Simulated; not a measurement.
Runs of the program on AlIr. It takes space group Pm-3m (No. 221, cubic). The conventional cell has a = 2.995 Å, b = 2.995 Å, c = 2.995 Å, α = 90.00°, β = 90.00°, γ = 90.00°. Around Ir (site symmetry m-3m) lie 8 Al at 2.59 Å. Al (site symmetry m-3m) has 8 Ir at 2.59 Å as nearest neighbours. The cell comes from a database or a generator and needn't be the stable form of this composition.

```csv
level,cutoff (eV),gap on the mesh (eV),pressure (GPa),relaxed volume (Å³/atom)
BLYP,420,none,0.0,(b)
PBE,420,none,0.0,13.70
revPBE,420,none,0.0,13.86
RPBE,420,none,0.0,(a)
r2SCAN,500,none,0.0,13.39
```

Alike in all rows: task relaxation of cell and atoms; potentials or basis built-in PAW; no spin polarisation; cell relaxed; k mesh 9 × 9 × 9; smearing fermi-dirac 0.05 eV.

Question: Estimate the missing entries.

Answer: (a) 13.91; (b) 14.20.

Caveats: the plane-wave basis is chosen anew once the cell has moved, so the energies of steps on either side of that aren't comparable; the PAW data sets come from PBE, with cores solved anew for the run's functional, which leaves a small shift of forces and pressure (some runs).

A k mesh can miss the band edges, and the runs leave out spin-orbit coupling on Ir.

A gap of «none» marks a metal or a gap under the smearing width.

Wall time of the runs with 2 atoms in the input: revPBE cell relaxation, 2.6 s; RPBE cell relaxation, 2.6 s; BLYP cell relaxation, 2.8 s; PBE cell relaxation, 3 s; r2SCAN cell relaxation, 4.3 s. They ran on 2 threads of AMD EPYC 7R13 (Zen 3). This isn't a like-for-like benchmark. The hosts were shared, and the program was a development build.
